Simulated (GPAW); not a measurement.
The system is C.

```
C
1.0
     2.52210    0.00000    0.00000
    -1.26105    2.18420    0.00000
     0.00000    0.00000    8.23710
C
8
Direct
  0.66667 0.33333 0.84375
  0.33333 0.66667 0.34375
  0.66667 0.33333 0.65625
  0.33333 0.66667 0.15625
  0.00000 0.00000 0.90625
  0.00000 0.00000 0.40625
  0.00000 0.00000 0.59375
  0.00000 0.00000 0.09375
```

This is a hexagonal form of diamond, not graphite.

```yaml
Program: GPAW 26.7.0
Task: relaxation of cell and atoms
Functional: r2SCAN
Potentials_or_basis: GPAW PAW data sets (gpaw-data 1.2.1)
Cutoff: 800 eV
Basis: pw
k_mesh: 7 × 7 × 2
Occupations: fermi-dirac, width 0.05 eV
Spin: no spin polarisation
```

At the start: pressure -2.5 GPa; volume 5.67 Å³/atom.

Where does the relaxation end?

Over 7 steps the energy falls by 2.7 meV/atom and the volume is 5.64 Å³/atom (-0.6 %); space group P6_3/mmc (No. 194, to 0.05 Å).

Step by step:
```tsv
step	energy change (eV)	largest force (eV/Å)	pressure (GPa)	volume (Å³)
1	0.0000	0.3601	-2.55	45.38
2	-0.0108	0.0955	-2.37	45.35
3	-0.0140	0.0468	-2.03	45.32
4	-0.0164	0.1063	-1.56	45.27
5	-0.0203	0.1308	-0.53	45.17
6	-0.0215	0.0683	0.02	45.11
7	-0.0217	0.0120	0.10	45.10
```

Final structure:
```yaml
crystal:
  lattice:
    - [2.50849, 0.00000, 0.00000]
    - [-1.25425, 2.17242, 0.00000]
    - [0.00000, 0.00000, 8.27606]
  atoms:
    - { symbol: C, position: [0.66667, 0.33333, 0.84453] }
    - { symbol: C, position: [0.33333, 0.66667, 0.34453] }
    - { symbol: C, position: [0.66667, 0.33333, 0.65547] }
    - { symbol: C, position: [0.33333, 0.66667, 0.15547] }
    - { symbol: C, position: [0.00000, 0.00000, 0.90709] }
    - { symbol: C, position: [0.00000, 0.00000, 0.40709] }
    - { symbol: C, position: [0.00000, 0.00000, 0.59291] }
    - { symbol: C, position: [0.00000, 0.00000, 0.09291] }
```

Caveat: the k mesh is coarse; the real-space grid changes only in steps as the cell moves; the PAW data sets were made with another functional, which shifts forces and pressure a little.

The r2SCAN cell relaxation behind this (8 atoms in its input) took 13 min of wall time on one thread of Arm Neoverse V1. The host was shared with other jobs.
